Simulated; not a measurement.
An input and the part of its output that reports the observables at the nuclei.

The start is a structure deposited in the COD.

```yaml
crystal:
  lattice:
    - [4.5336, 0.0, 0.0]
    - [0.0, 4.6255, 0.0]
    - [0.0, 0.0, 7.0384]
  atoms:
    - { symbol: Be, position: [0.0302, 0.7077, 0.6261] }
    - { symbol: Be, position: [0.4698, 0.2923, 0.1261] }
    - { symbol: Be, position: [0.5302, 0.7923, 0.3739] }
    - { symbol: Be, position: [0.9698, 0.2077, 0.8739] }
    - { symbol: H, position: [0.267, 0.096, 0.5983] }
    - { symbol: H, position: [0.233, 0.904, 0.0983] }
    - { symbol: H, position: [0.767, 0.404, 0.4017] }
    - { symbol: H, position: [0.733, 0.596, 0.9017] }
    - { symbol: H, position: [0.352, 0.434, 0.778] }
    - { symbol: H, position: [0.148, 0.566, 0.278] }
    - { symbol: H, position: [0.852, 0.066, 0.222] }
    - { symbol: H, position: [0.648, 0.934, 0.722] }
    - { symbol: O, position: [0.193, 0.104, 0.0413] }
    - { symbol: O, position: [0.307, 0.896, 0.5413] }
    - { symbol: O, position: [0.693, 0.396, 0.9587] }
    - { symbol: O, position: [0.807, 0.604, 0.4587] }
    - { symbol: O, position: [0.152, 0.424, 0.7294] }
    - { symbol: O, position: [0.348, 0.576, 0.2294] }
    - { symbol: O, position: [0.652, 0.076, 0.2706] }
    - { symbol: O, position: [0.848, 0.924, 0.7706] }
kpoints:
  mp_grid: { grid: [4, 4, 3] }
scf:
  occupations: { method: fermi_dirac, width: 0.02 }
hamiltonian:
  xc: pbe
  pseudopotentials: { kind: paw }
output:
  forces: true
  stress: true
  populations: true
  efg:
    quadrupole_moments_barn: { Be: 0.05288, H: 0.00285783, O: -0.02558 }
    contact_densities: true
relax:
  f_tol: 0.02
  max_steps: 60
```

```sh
dft run input.yaml --threads 1 --pin off --max-ram 3072MiB --backend cpu --events-out ev --progress --plain --runs-dir out
```

The run relaxes the ions first, and the block belongs to the relaxed positions.

Of the output, the block on the nuclei alone is shown; the set-up, the SCF iterations, energies, forces and stress are cut. One atom of each set with nearly equal values is shown.

```
--- PAW observables at the nuclei: V_zz in 10²¹ V/m², potentials from the cell's mean, atoms counted from 1 ---
  atom   1  Be V_zz =    +0.063765   η = 0.7873   by run symmetry: allowed   C_q = +0.0815 MHz
            electrostatic potential = -239.053474 V   contact ρ = 238.556336 e/Å³
  atom   5  H  V_zz =    +3.381385   η = 0.0525   by run symmetry: allowed   C_q = +0.2337 MHz
            electrostatic potential = -35.474088 V   contact ρ = 2.881215 e/Å³
  atom   9  H  V_zz =    +3.321970   η = 0.0468   by run symmetry: allowed   C_q = +0.2296 MHz
            electrostatic potential = -35.488444 V   contact ρ = 2.882633 e/Å³
  atom  13  O  V_zz =    +9.971180   η = 0.5339   by run symmetry: allowed   C_q = -6.1674 MHz
            electrostatic potential = -617.557088 V   contact ρ = 2153.882305 e/Å³
  atom  17  O  V_zz =    +9.858177   η = 0.5005   by run symmetry: allowed   C_q = -6.0975 MHz
            electrostatic potential = -617.568871 V   contact ρ = 2153.972759 e/Å³
```

The relaxation (6 steps) took 47 s of wall time (46 s of CPU time) and 0.57 GiB at its peak, on 1 thread of Intel Xeon Platinum 8488C (Sapphire Rapids) (x86_64; 16 cores open to the job, memory cap 3.0 GiB, no GPU), a shared host with a load of 0.6 a core.
